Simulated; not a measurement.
The system is TiRh.

```
CELL_PARAMETERS angstrom
3.11520 0.00000 0.00000
0.00000 3.11520 0.00000
0.00000 0.00000 3.11520
ATOMIC_POSITIONS crystal
Rh 0.00000 0.00000 0.00000
Ti 0.50000 0.50000 0.50000
```

The cell comes from a database or a generator and needn't be the stable form of this composition.

- Program: an electronic-structure code
- Task: relaxation of cell and atoms
- Functional: BLYP
- Dispersion: D4
- Potentials or basis: built-in PAW
- Cutoff: 420 eV (not typed: the program's choice for these potentials)
- k mesh: 9 × 9 × 9
- Occupations: fermi-dirac, width 0.05 eV
- Spin: no spin polarisation

At the start: volume 15.12 Å³/atom.

**Question.** Where does the relaxation end?

**Answer.** It ends after 5 steps and the volume is 14.83 Å³/atom (-1.9 %); space group Pm-3m (No. 221, to 0.05 Å).

The path:
```
step  energy change (eV)  largest force (eV/Å)  volume (Å³)
   1              0.0000                0.0000        30.23
   2             -0.0018                0.0000        29.16
   3             -0.0068                0.0000        29.67
   4             -0.0068                0.0000        29.65
   5             -0.0065                0.0000        29.65
```

Final structure:
```cif
data_structure
_symmetry_space_group_name_H-M 'P 1'
_symmetry_Int_Tables_number 1
_cell_length_a 3.0952
_cell_length_b 3.0952
_cell_length_c 3.0952
_cell_angle_alpha 90.000
_cell_angle_beta 90.000
_cell_angle_gamma 90.000
_cell_volume 29.65
loop_
_atom_site_label
_atom_site_type_symbol
_atom_site_fract_x
_atom_site_fract_y
_atom_site_fract_z
_atom_site_occupancy
Rh1 Rh 0.00000 0.00000 0.00000 1
Ti1 Ti 0.50000 0.50000 0.50000 1
```

Caveat: the plane-wave basis is chosen anew once the cell has moved, so the energies of steps on either side of that aren't comparable; pairwise dispersion overbinds metals, which lowers pressure and volume; the PAW data sets come from PBE, with cores solved anew for the run's functional, which leaves a small shift of forces and pressure.

Cost: the BLYP+D4 cell relaxation behind this (2 atoms in its input) took 3.5 s of wall time on 2 threads of Intel Xeon Platinum 8488C (Sapphire Rapids), with a peak memory of 0.33 GiB. Command: `dft run input.yaml --threads 2 --pin off --max-ram 5632MiB --backend cpu --events-out ev --progress --plain --runs-dir out`. The host was shared, so the time is rough. The program was a development build.
